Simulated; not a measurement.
Cr2O3: no result

The cell (10 atoms) is Cr2O3 as an experimental structure (space group R-3c). Sizeable forces remain on the atoms, so the positions aren't those of the computed minimum. The computed pressure is over 10 GPa in size, so the cell is far from the computed equilibrium volume. Source: COD entry 9016563; it may be a high-temperature, high-pressure or metastable form.

The calculation used DFT, r2SCAN, PAW, plane waves, scalar-relativistic (development build ahead of 0.2.0).

```yaml
crystal:
  lattice:
    - [2.41364904, 1.39352092, 4.42133]
    - [-2.41364904, 1.39352092, 4.42133]
    - [0.0, -2.78704185, 4.42133]
  atoms:
    - { symbol: Cr, position: [0.347, 0.347, 0.347], spin: 3.0 }
    - { symbol: Cr, position: [0.153, 0.153, 0.153], spin: 3.0 }
    - { symbol: Cr, position: [0.653, 0.653, 0.653], spin: 3.0 }
    - { symbol: Cr, position: [0.847, 0.847, 0.847], spin: 3.0 }
    - { symbol: O, position: [0.5605, 0.9395, 0.25] }
    - { symbol: O, position: [0.25, 0.5605, 0.9395] }
    - { symbol: O, position: [0.9395, 0.25, 0.5605] }
    - { symbol: O, position: [0.4395, 0.0605, 0.75] }
    - { symbol: O, position: [0.75, 0.4395, 0.0605] }
    - { symbol: O, position: [0.0605, 0.75, 0.4395] }
magnetization:
  spin_polarized: true
hamiltonian:
  xc: r2scan
  pseudopotentials: { kind: paw }
basis:
  ecutwfc: 500
kpoints:
  mp_grid: { grid: [4, 4, 4] }
scf:
  occupations: { method: fermi_dirac, width: 0.03 }
  lower_state_search: "off"
  max_iter: 10
output:
  forces: true
  stress: true
```

The starting density is a sum of atomic densities.

A semilocal functional without U tends to delocalise d and f electrons, and can give a metal where the real compound is an insulator. Gaps of semilocal functionals run low against measured ones. Only one magnetic start was run, with no search, so the state need not be the lowest.

The run was started with:
```sh
dft run input.yaml --threads 2 --pin off --max-ram 5120MiB --backend cpu --events-out ev --progress --plain --runs-dir out
```

Time: 13 s on 2 threads of Arm Neoverse V2 (shared host), peak memory 0.66 GiB.

```
SCF iter   1: F=-16947.771885 eV  HF=-16946.163537 eV  |F-HF|=1.61e0  |Δ(HF+E_count)|=         —  Δρ=5.98e-2 (↑5.78e-2 ↓5.98e-2)  dr2=3.79e0  dr2_τ=2.97e-1  dr2_m=1.68e0  M=11.976 μB ∫|m|=12.337 μB  β_m=1.20  ethr=3.10e-3  ⟨swp⟩=6.2  Hψ=5569  notcnv=0
Mixer restart at iter 1: flushing history
preconditioner: auto → Resta (q_TF=auto, 2.742 Å⁻¹)  ε∞=7.0  [insulator: Δε(μ)=0.122 eV  Ē_g=12.394 eV  σ=0.030 eV  W_gap=0.56  n_scr=26 (ndim 8)  ℏωp=30.4 eV  f_vac=0.000  D(μ)=0.57/eV (n_scr^D=0)  ε∞_Penn≈7.0]
spin=Collinear: Resta preconditioning applied to the charge; magnetization (m = ρ↑ − ρ↓) channel mixes plain (no charge-response kernel on spin).
spin-set hold released at iteration 1 (the charge has settled, or the pull on large starting moments outlasts its swing): the magnetisation degrees of freedom join the quasi-Newton model from the next iteration; the mixer history was flushed
SCF iter   2: F=-16949.628445 eV  HF=-16947.877135 eV  |F-HF|=1.75e0  |Δ(HF+E_count)|=    1.71e0  Δρ=2.82e-2 (↑2.82e-2 ↓2.40e-2)  dr2=1.26e0  dr2_τ=3.59e-2  dr2_m=3.57e-2  M=12.000 μB ∫|m|=12.197 μB  β_m=1.20  ethr=3.10e-3  ⟨swp⟩=2.0  Hψ=3488  notcnv=0  defer=152  κ⁻¹=1.0e0(r=1)
SCF iter   3: F=-16949.950447 eV  HF=-16949.093880 eV  |F-HF|=8.57e-1  |Δ(HF+E_count)|=    1.22e0  Δρ=1.85e-2 (↑1.85e-2 ↓1.79e-2)  dr2=5.30e-1  dr2_τ=2.01e-2  dr2_m=3.10e-3  M=12.000 μB ∫|m|=12.126 μB  β_m=1.20  ethr=1.37e-3  ⟨swp⟩=2.0  Hψ=2212  notcnv=0  defer=154  κ⁻¹=8.0e-2(r=2)
SCF iter   4: F=-16950.080726 eV  HF=-16949.926707 eV  |F-HF|=1.54e-1  |Δ(HF+E_count)|=   8.33e-1  Δρ=9.63e-3 (↑9.63e-3 ↓9.40e-3)  dr2=1.32e-1  dr2_τ=5.56e-3  dr2_m=7.18e-4  M=12.000 μB ∫|m|=12.098 μB  β_m=1.20  ethr=5.76e-4  ⟨swp⟩=2.7  Hψ=2769  notcnv=0  defer=154  κ⁻¹=1.3e-2(r=3)
SCF iter   5: F=-16950.106862 eV  HF=-16950.100023 eV  |F-HF|=6.84e-3  |Δ(HF+E_count)|=   1.73e-1  Δρ=2.71e-3 (↑2.61e-3 ↓2.71e-3)  dr2=1.33e-2  dr2_τ=4.13e-4  dr2_m=9.65e-5  M=12.000 μB ∫|m|=12.077 μB  β_m=1.20  ethr=1.44e-4  ⟨swp⟩=2.2  Hψ=3259  notcnv=0  defer=154  κ⁻¹=2.3e-3(r=4)
SCF iter   6: F=-16950.107406 eV  HF=-16950.095068 eV  |F-HF|=1.23e-2  |Δ(HF+E_count)|=   4.95e-3  Δρ=1.56e-3 (↑1.50e-3 ↓1.56e-3)  dr2=4.20e-3  dr2_τ=1.63e-4  dr2_m=1.14e-5  M=12.000 μB ∫|m|=12.072 μB  β_m=1.20  ethr=1.44e-5  ⟨swp⟩=2.4  Hψ=2132  notcnv=0  defer=154  κ⁻¹=4.6e-4(r=5)
SCF iter   7: F=-16950.108521 eV  HF=-16950.107024 eV  |F-HF|=1.50e-3  |Δ(HF+E_count)|=   1.20e-2  Δρ=6.45e-4 (↑6.45e-4 ↓6.17e-4)  dr2=8.49e-4  dr2_τ=2.39e-5  dr2_m=8.61e-6  M=12.000 μB ∫|m|=12.071 μB  β_m=1.20  ethr=4.56e-6  ⟨swp⟩=2.0  Hψ=3072  notcnv=0  defer=154  κ⁻¹=3.4e-5(r=6)
SCF iter   8: F=-16950.108658 eV  HF=-16950.108350 eV  |F-HF|=3.08e-4  |Δ(HF+E_count)|=   1.33e-3  Δρ=4.34e-4 (↑4.34e-4 ↓4.18e-4)  dr2=4.01e-4  dr2_τ=9.87e-6  dr2_m=1.65e-6  M=12.000 μB ∫|m|=12.071 μB  β_m=1.20  ethr=9.23e-7  ⟨swp⟩=1.0  Hψ=3382  notcnv=0  κ⁻¹=2.0e-5(r=7)
SCF iter   9: F=-16950.108724 eV  HF=-16950.108613 eV  |F-HF|=1.10e-4  |Δ(HF+E_count)|=   2.63e-4  Δρ=1.15e-4 (↑1.15e-4 ↓1.01e-4)  dr2=2.11e-5  dr2_τ=1.16e-6  dr2_m=1.67e-6  M=12.000 μB ∫|m|=12.072 μB  β_m=1.20  ethr=4.36e-7  ⟨swp⟩=1.0  Hψ=4419  notcnv=0  κ⁻¹=2.8e-6(r=8)
SCF iter  10: F=-16950.108732 eV  HF=-16950.108661 eV  |F-HF|=7.12e-5  |Δ(HF+E_count)|=   4.79e-5  Δρ=7.97e-5 (↑7.91e-5 ↓7.97e-5)  dr2=7.39e-6  dr2_τ=5.04e-7  dr2_m=1.33e-7  M=12.000 μB ∫|m|=12.072 μB  β_m=1.20  ethr=2.29e-8  ⟨swp⟩=1.0  Hψ=4353  notcnv=0  κ⁻¹=6.1e-6(r=8)
did not converge after 10 iterations: onsite_residual = 5.10e-5 (threshold 1.00e-7), under the density mixer `broyden`, which `scf.mixing.algorithm: auto` chose by the deck's other keys (type `scf.mixing.algorithm: broyden` to keep it) [...]
```

Problem. What is going wrong, and which changes make it converge?

Solution. The run is cut off after 10 iterations, too early to settle (residual 3.8e+00 eV at the start, 7.4e-06 eV at the end). The test that isn't met at the end is that of the on-site occupations (PAW one-centre and Hubbard) (residual 5.10e-5 eV). The setting at fault is “iteration limit 10”: with the default settings (Broyden mixing, preconditioner Resta) the same cell converges in 14 iterations, ferromagnetic, site moments Cr1 2.38, Cr2 2.38, Cr3 2.38, Cr4 2.38 μB, total 12.00 μB per cell, a gap of 1.40 eV on the k-mesh. The iteration limit is simply too low. Changes that cure it: iteration limit raised to 200 (14 iterations).
